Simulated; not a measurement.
Two inputs for Ba₇Cl₂F₁₂

Cell: a computed structure from the Materials Project (it need not be an observed phase).

Space group P-6 (No. 174); a = 10.6844, c = 4.1829 Å, γ = 120.00°.

```
site  Wyckoff  site symmetry       x       y       z
 Ba1       3k            m..  0.6214  0.5531  0.5000
 Ba4       3j            m..  0.7430  0.9663  0.0000
 Ba7       1c           -6..  0.3333  0.6667  0.0000
 Cl8       1b           -6..  0.0000  0.0000  0.5000
 Cl9       1e           -6..  0.6667  0.3333  0.0000
 F10       3k            m..  0.3829  0.2796  0.5000
 F13       3k            m..  0.5488  0.7647  0.5000
 F16       3j            m..  0.7640  0.7290  0.0000
 F19       3j            m..  0.4545  0.5108  0.0000
```

One atom of each set is listed.

Reference run. The numbers come from a DFT calculation (PBE, plane waves and PAW, scalar-relativistic, 420 eV cutoff, Γ-centred 3×3×5 k-points, Fermi–Dirac smearing 0.02 eV).

(1) The input is changed as follows: `kpoints.mp_grid.grid`: [3, 3, 5] → [2, 2, 3]. What happens to V_zz (10²¹ V/m²) and η?

## Answers

(1) 

```csv
site,V_zz reference,η reference,V_zz changed,η changed
Ba1,6.77,0.32,6.78,0.31
Ba4,-6.66,0.23,-6.66,0.22
Ba7,7.04,0.00,7.05,0.00
Cl8,0.93,0.00,0.88,0.00
Cl9,1.26,0.00,1.21,0.00
F10,0.77,0.05,0.77,0.05
F13,-1.56,0.01,-1.56,0.01
F16,0.45,0.28,0.45,0.29
F19,0.77,0.17,0.76,0.17
```

The largest change of V_zz is on Cl9, from 1.26 to 1.21. In per cent, |V_zz| changes by 0 on Ba, -5 to -4 on Cl, 0 on F (all sites that start above 0.5). SCF iterations: 7 and 7. In the changed run the k-mesh is coarser than the standard one, yet the gradients stay close to the reference.

On the reference run: Without spin–orbit coupling (the program notes it for Ba) the gradients can shift by some per cent, and by up to a factor of two, as the program warns.

Cost: of two timed runs behind this (inputs of 21 atoms), the shorter needed 26 s of wall time and the longer 62 s, on one thread of Arm Neoverse V2. Launch command: `dft run input.yaml --threads 1 --pin off --max-ram 2560MiB --backend cpu --events-out ev --progress --plain --runs-dir out`. The hosts were shared, and the program was a development build.
